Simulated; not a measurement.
# NbGa$_{3}$: levels along high-symmetry lines

```xyz
4
Lattice="-1.8977 1.8977 4.3654 1.8977 -1.8977 4.3654 1.8977 1.8977 -4.3654" Properties=species:S:1:pos:R:3 pbc="T T T"
Nb    0.0000    0.0000    0.0000
Ga    0.0000    0.0000    4.3654
Ga    0.0000    1.8977    2.1827
Ga    1.8977    0.0000    2.1827
```

Atom numbers follow the list: Nb1, Ga2, Ga3, Ga4.

Structure from Materials Project entry mp-1973 (possibly hypothetical), not relaxed further.

The calculation used an electronic-structure code, DFT, LDA, all-electron LAPW, scalar-relativistic.

The runs use a Γ-centred 12×12×12 k mesh, Fermi–Dirac smearing of 0.03 eV, basis error target 1 meV/atom, no spin polarisation.

Points in fractions of the reciprocal vectors of this cell: Γ (0, 0, 0), X (0, 0, 0.5), P (0.25, 0.25, 0.25), N (0, 0.5, 0), M (0.5, 0.5, -0.5), S (0.297, 0.703, -0.297), S0 (-0.297, 0.297, 0.297). The path joins them by straight lines in the order Γ–X–P–N–Γ–M–S–S0–Γ; legs that retrace an earlier one aren't tabulated. Energies are in eV from the Fermi level.

(1) Metal or insulator at this level of theory?

(2) Tabulate bands 43 to 49, counted from the lowest band of the run, along the path.

## Answers

(1) No gap opens: metallic or semimetallic.

(2) 
```csv
k (1/Å),point,band 43,band 44,band 45,band 46,band 47,band 48,band 49
0.00,Γ,-2.65,-2.32,-2.32,-0.41,0.38,1.70,1.70
0.29,,-3.66,-2.83,-1.82,-1.32,1.22,1.99,2.16
0.59,,-4.33,-3.08,-2.70,-1.65,1.94,2.00,2.09
0.88,,-4.47,-3.16,-2.61,-2.09,0.51,1.63,2.73
1.17,X,-4.49,-3.33,-3.15,-2.31,1.35,1.75,2.04
1.26,,-4.63,-3.13,-3.12,-2.35,1.35,1.67,2.07
1.35,,-4.87,-3.03,-2.72,-2.45,1.35,1.40,2.16
1.44,,-5.06,-2.91,-2.59,-2.33,1.00,1.35,2.21
1.53,P,-5.13,-2.75,-2.75,-2.16,0.81,1.35,2.18
1.74,,-4.20,-3.10,-2.73,-1.93,0.59,1.34,2.12
1.94,,-4.07,-2.62,-2.50,-1.37,0.23,1.30,2.01
2.15,,-4.61,-2.52,-1.61,-0.75,0.85,1.22,2.21
2.36,N,-4.47,-2.50,-1.48,-0.45,1.15,2.32,2.41
2.58,,-4.06,-2.30,-1.60,-0.81,0.75,2.01,2.66
2.81,,-3.37,-2.04,-1.94,-1.19,0.44,1.76,2.31
3.04,,-2.94,-2.49,-2.17,-0.46,0.62,1.09,2.47
3.26,Γ,-2.65,-2.32,-2.32,-0.41,0.38,1.70,1.70
3.44,,-2.62,-2.25,-2.25,-0.02,0.38,1.50,1.50
3.62,,-2.04,-2.04,-1.60,0.39,0.89,0.96,0.96
3.80,,-1.76,-1.76,-1.17,0.36,0.36,0.40,2.05
3.98,M,-1.58,-1.58,-1.10,0.06,0.06,0.41,2.86
4.15,,-1.86,-1.68,-0.60,-0.13,0.06,0.46,2.67
4.32,,-1.95,-1.82,-0.59,-0.06,0.03,0.72,1.78
4.48,,-2.25,-1.69,-1.11,-0.07,0.38,0.96,1.25
4.65,S,-2.44,-2.00,-1.57,-0.30,0.66,0.97,2.04
4.85,,-3.08,-2.48,-1.53,-0.42,1.02,1.50,2.31
5.04,,-4.47,-2.50,-1.48,-0.45,1.15,2.32,2.41
5.24,,-3.08,-2.48,-1.53,-0.42,1.02,1.50,2.31
5.44,S0,-2.44,-2.00,-1.57,-0.30,0.66,0.97,2.04
5.68,,-3.05,-2.36,-2.13,-0.89,1.04,1.64,1.96
5.93,,-3.62,-2.55,-1.76,-1.59,0.62,1.75,2.81
6.17,,-2.86,-2.76,-2.12,-0.68,0.91,0.93,2.42
6.42,Γ,-2.65,-2.32,-2.32,-0.41,0.38,1.70,1.70
```

Cost: the run behind this (4 atoms in its input) took 2.2 min on one thread (processor not recorded). Launch command: `dft run input.yaml --threads 1 --pin off --max-ram 4096MiB --backend cpu --events-out ev --progress --plain --runs-dir out`. The program was a development build.
